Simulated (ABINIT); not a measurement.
The system is Cu3Pd.

```xyz
4
Lattice="3.6900 0.0000 0.0000 0.0000 3.6900 0.0000 0.0000 0.0000 3.6900" Properties=species:S:1:pos:R:3 pbc="T T T"
Pd    0.0000    0.0000    0.0000
Cu    1.8450    1.8450    0.0000
Cu    1.8450    0.0000    1.8450
Cu    0.0000    1.8450    1.8450
```

```yaml
Program: ABINIT 10.8.3 (patched build)
Task: relaxation of cell and atoms
Functional: LDA
Potentials_or_basis: PseudoDojo NC SR LDA v0.4.1 standard
Cutoff: 1252 eV
k_mesh: 5 × 5 × 5
Occupations: fermi-dirac, width 0.05 eV
Spin: no spin polarisation
```

At the start: pressure -10.9 GPa; volume 12.56 Å³/atom.

Problem. Where does the relaxation end?

Solution. Over 5 steps the energy falls by 28.5 meV/atom and the volume is 11.78 Å³/atom (-6.2 %); space group Pm-3m (No. 221, to 0.05 Å).

Step by step:
```csv
step,energy change (eV),largest force (eV/Å),pressure (GPa),volume (Å³)
1,0.0000,0.0000,-10.91,50.24
2,-0.0870,0.0000,-5.70,48.59
3,-0.1137,0.0000,0.76,46.93
4,-0.1141,0.0000,-0.04,47.12
5,-0.1141,0.0000,0.00,47.11
```

Final structure:
```
CELL_PARAMETERS angstrom
3.61158 0.00000 0.00000
0.00000 3.61158 0.00000
0.00000 0.00000 3.61158
ATOMIC_POSITIONS crystal
Pd 0.00000 0.00000 0.00000
Cu 0.50000 0.50000 0.00000
Cu 0.50000 0.00000 0.50000
Cu 0.00000 0.50000 0.50000
```

Run time: the LDA cell relaxation behind this (4 atoms in its input) needed 4.3 min of wall time on 4 MPI ranks of Intel Xeon Platinum 8259CL (Skylake/Cascade Lake). The command was `mpirun --bind-to none -np 4 abinit run.abi > log 2>&1`. The host was shared with other jobs.
